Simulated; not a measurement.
**SrMg3: the effect of target pressure**

SrMg3:

```
CELL_PARAMETERS angstrom
3.56868 0.00000 0.00000
-1.78434 3.09057 0.00000
0.00000 0.00000 10.94239
ATOMIC_POSITIONS crystal
Sr 0.66667 0.33333 0.50000
Mg 0.00000 0.00000 0.77182
Mg 0.00000 0.00000 0.22818
Mg 0.66667 0.33333 0.00000
```

The cell comes from a database or a generator and needn't be the stable form of this composition.

Alike in all runs:

| Item | Value |
| --- | --- |
| Program | unnamed code |
| Task | relaxation of cell and atoms |
| Functional | PBE |
| Potentials or basis | built-in PAW |
| Cutoff | 420 eV (not typed: the program's choice for these potentials) |
| k mesh | 9 × 9 × 3 |
| Occupations | fermi-dirac, width 0.05 eV |
| Spin | no spin polarisation |

Each run relaxes the cell or the atoms first.

**Question.** One run gave: relaxed volume 30.98 Å³/atom. Which target pressure did it use?
A. 30 GPa
B. 2 GPa
C. 0 GPa
D. 10 GPa
E. 5 GPa

**Answer.** C.

```tsv
target pressure	relaxed volume (Å³/atom)
0 GPa	30.98
2 GPa	27.59
5 GPa	24.96
10 GPa	22.36
20 GPa	19.33
30 GPa	17.43
```

Caveats: the plane-wave basis is chosen anew once the cell has moved, so the energies of steps on either side of that aren't comparable; the volume moved by over 15 % (some runs).

Timing: 6 timed runs behind this (PBE cell relaxation; inputs of 4 atoms) took 18 to 29 s of wall time each (median 24 s), on 2 threads of Arm Neoverse V2. Launch command: `dft run input.yaml --threads 2 --pin off --max-ram 5632MiB --backend cpu --events-out ev --progress --plain --runs-dir out`. The hosts were shared with other jobs. The program was a development build.
